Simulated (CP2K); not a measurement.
Runs of CP2K 2026.2 on HgTe (Coloradoite). Symmetry: F-43m, No. 216, cubic system. Conventional cell: a = 6.429 Å, b = 6.429 Å, c = 6.429 Å, α = 90.00°, β = 90.00°, γ = 90.00°. Hg (site symmetry -43m) is surrounded by 4 Te at 2.78 Å. Te (site symmetry -43m) is surrounded by 4 Hg at 2.78 Å. 

| task | level | potentials or basis | cell | k mesh | smearing | EPS_DEFAULT | EPS_SCF | k points reduced by the point group | NGRIDS | points a segment of the path (NPOINTS) | gap on the mesh (eV) | pressure (GPa) | relaxed volume (Å³/atom) |
| --- | --- | --- | --- | --- | --- | --- | --- | --- | --- | --- | --- | --- | --- |
| band structure | PBEsol | POTENTIAL_UZH Hg GTH-PBE-q12, Te GTH-PBE-q6; TZVP-MOLOPT-PBE-GTH basis | as given | 7 × 7 × 7 | fermi-dirac 0.01 eV | 1.0E-10 | 1.0E-6 | yes | 5 | 10 | none | 3.4 | - |
| relaxation of cell and atoms | RPBE+D3(BJ)+ATM | POTENTIAL_UZH Hg GTH-PBE-q12, Te GTH-PBE-q6; DZVP-MOLOPT-PBE-GTH basis | relaxed | 6 × 6 × 6 | fermi-dirac 0.05 eV | 1.0E-9 | 1.0E-6 | - | 4 | - | none | 0.0 | (b) |
| band structure | LDA | GTH_POTENTIALS Hg GTH-PADE-q12, Te GTH-PADE-q6; TZVP-MOLOPT-PBE-GTH basis | as given | 7 × 7 × 7 | fermi-dirac 0.05 eV | 1.0E-10 | 1.0E-6 | yes | 5 | 10 | none | 0.9 | - |
| relaxation of cell and atoms | RPBE+D3 | POTENTIAL_UZH Hg GTH-PBE-q12, Te GTH-PBE-q6; DZVP-MOLOPT-PBE-GTH basis | relaxed | 6 × 6 × 6 | fermi-dirac 0.05 eV | 1.0E-9 | 1.0E-6 | - | 4 | - | none | 0.0 | (a) |
| band structure | r2SCAN | POTENTIAL_UZH Hg GTH-SCAN-q12, Te GTH-SCAN-q6; TZVP-MOLOPT-SCAN-GTH basis | as given | 7 × 7 × 7 | fermi-dirac 0.1 eV | 1.0E-9 | 1.0E-6 | yes | 5 | 8 | none | 2.9 | - |
| band structure | TB-mBJ | POTENTIAL_UZH Hg GTH-PBE-q12, Te GTH-PBE-q6; TZVP-MOLOPT-PBE-GTH basis | as given | 7 × 7 × 7 | fermi-dirac 0.1 eV | 1.0E-9 | 1.0E-6 | yes | 4 | 8 | none | - | - |
| band structure | PBEsol | POTENTIAL_UZH Hg GTH-PBE-q12, Te GTH-PBE-q6; TZVP-MOLOPT-PBE-GTH basis | as given | 7 × 7 × 7 | fermi-dirac 0.05 eV | 1.0E-9 | 1.0E-6 | yes | 4 | 6 | none | 3.4 | - |
| band structure | PBEsol | POTENTIAL_UZH Hg GTH-PBE-q12, Te GTH-PBE-q6; TZVP-MOLOPT-PBE-GTH basis | as given | 7 × 7 × 7 | fermi-dirac 0.1 eV | 1.0E-9 | 1.0E-6 | yes | 5 | 6 | none | 3.4 | - |
| relaxation of cell and atoms | RPBE+D4 | POTENTIAL_UZH Hg GTH-PBE-q12, Te GTH-PBE-q6; DZVP-MOLOPT-PBE-GTH basis | relaxed | 6 × 6 × 6 | fermi-dirac 0.05 eV | 1.0E-9 | 1.0E-6 | - | 4 | - | none | 0.0 | 35.26 |
| band structure | TB-mBJ | POTENTIAL_UZH Hg GTH-PBE-q12, Te GTH-PBE-q6; TZVP-MOLOPT-PBE-GTH basis | as given | 7 × 7 × 7 | fermi-dirac 0.05 eV | 1.0E-9 | 1.0E-6 | yes | 5 | 6 | none | - | - |

Alike in all rows: no spin polarisation.

Fill in the values left out.

(a) 36.48; (b) 31.74.

Caveats: the basis of atomic orbitals isn't converged, which shifts pressures, moduli and gaps; the potentials were made for another functional, which shifts forces and pressure (some runs); the run breaks the cell's symmetry a little (some runs); pairwise dispersion overbinds metals, which lowers pressure and volume (some runs); this is a model potential without an energy functional, so only levels have meaning (some runs).

A k mesh can miss the band edges, and the runs leave out spin-orbit coupling on Hg, Te.

A gap of «none» marks a metal or a gap under the smearing width.

Not every run made on this cell is shown here.

Timing: 10 timed runs behind this (inputs of 2 atoms) needed 15 s to 1.7 min of wall time each (median 59 s), on 1 to 2 threads of various Arm Neoverse and Intel Xeon processors. Of these: PBEsol band structure (3 runs), 15 to 23 s each on 1 to 2 threads; LDA band structure, 24 s on one thread; r2SCAN band structure, 64 s on one thread; TB-mBJ band structure (2 runs), 53 to 86 s each on 1 to 2 threads; RPBE+D4 cell relaxation, 76 s on one thread; RPBE+D3 cell relaxation, 78 s on one thread. Launch command of the longest: `OMP_NUM_THREADS=1 cp2k.psmp -i hgte_vcrelax.inp -o hgte_vcrelax.out`. This isn't a like-for-like benchmark. The hosts were shared with other jobs.
